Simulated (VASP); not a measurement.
Runs of VASP 6.6.1 on ZrBr. The cell holds a slab with vacuum, 8 atoms: a = 3.531 Å, b = 3.531 Å, c = 30.767 Å, α = 90.00°, β = 90.00°, γ = 60.23°. 

```csv
level,potentials or basis,gap on the mesh (eV),largest force (eV/Å),work function (eV)
RPBE,"VASP PAW PBE potentials, release 64 (Br, Zr_sv)",none,0.25,3.42
BLYP,"VASP PAW PBE potentials, release 64 (Br, Zr_sv)",none,0.43,(b)
LDA,"VASP PAW LDA potentials, release 64 (Br, Zr_sv)",none,0.48,3.85
revPBE,"VASP PAW PBE potentials, release 64 (Br, Zr_sv)",none,0.20,3.42
PBEsol,"VASP PAW PBE potentials, release 64 (Br, Zr_sv)",none,0.27,3.60
PW91,"VASP PAW PBE potentials, release 64 (Br, Zr_sv)",none,0.06,(c)
PBE,"VASP PAW PBE potentials, release 64 (Br, Zr_sv)",none,0.06,(a)
```

Alike in all rows: task work function; no spin polarisation; cell as given; k mesh 7 × 7 × 1; cutoff (eV) 520; smearing fermi-dirac 0.05 eV.

Question: Fill in the values left out.

Answer: (a) 3.53; (b) 3.36; (c) 3.61.

Caveats: the PAW data sets were made with another functional, which shifts forces and pressure a little (some runs).

A k mesh can miss the band edges, and the runs leave out spin-orbit coupling on Br, Zr.

A gap of «none» marks a metal or a gap under the smearing width.

Not every run made on this cell is shown here.

Timing: 7 timed runs behind this took 5 to 6.6 min of wall time each (median 5.7 min), on one MPI rank of Intel Xeon Platinum 8488C (Sapphire Rapids). Launch command: `mpirun -np 1 vasp_std > vasp.out`. The hosts were shared with other jobs, which can slow a run.
